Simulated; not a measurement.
**Ta₂H: what symmetry allows forces and stress to be**

```yaml
crystal:
  lattice:
    - [1.71114, -2.31574, 0.00000]
    - [1.69458, 2.30374, 0.00000]
    - [0.00000, 0.00000, 4.70232]
  atoms:
    - { symbol: Ta, position: [0.00000, 0.50000, 0.28416] }
    - { symbol: Ta, position: [0.50000, 0.00000, 0.78771] }
    - { symbol: H, position: [0.00000, 0.00000, 0.92814] }
```

Theory: DFT PBE, scalar-relativistic, plane waves, PAW.

Cutoff 420 eV; k points 16×16×10 on the computed 3-atom cell (Γ-centred); Gaussian smearing, width 0.10 eV; no spin polarisation.

This distorted cell has space group P2, with 2 operations.

Q: Without a calculation: in which directions can each atom feel a force?

A: A force must be left unchanged by every operation that keeps its atom in place, so it lies in the space that those operations leave fixed. Atoms that the group maps onto each other feel forces of one size.
```json
{"atom": "Ta1", "site symmetry": "2", "operations at the site": "2", "equivalent to atom": "1", "allowed force (Cartesian)": "along (0.00, 0.00, 1.00)"}
{"atom": "Ta2", "site symmetry": "2", "operations at the site": "2", "equivalent to atom": "2", "allowed force (Cartesian)": "along (0.00, 0.00, 1.00)"}
{"atom": "H3", "site symmetry": "2", "operations at the site": "2", "equivalent to atom": "3", "allowed force (Cartesian)": "along (0.00, 0.00, 1.00)"}
```

That leaves 3 independent force components of 9, tied by 1 condition that the forces sum to zero, so 2 remain. A relaxation in this cell that keeps the symmetry moves the atoms in these directions alone.

Q: And the stress tensor?

A: It must be invariant under the point group, which leaves 4 independent components: yz, xz vanish.

Q: Do the computed values obey this?

A: Yes. Forces (eV/Å):
```
Ta1  0.000  0.000  0.656
Ta2  0.000  0.000 -4.497
H3   0.000  0.000  3.841
```

Stress (GPa, compression positive, xx yy zz yz xz xy): 20.04 35.13 15.27 0.00 0.00 -19.54. The program imposes the same operations on density, forces and stress, so this confirms the analysis and is no independent test of the calculation.

Spin–orbit coupling is left out, which can shift energies with elements as heavy as these.

Time and hardware: the PBE single point behind this (3 atoms in its input) took 53 s of wall time on one thread (processor not recorded). The program was a development build.
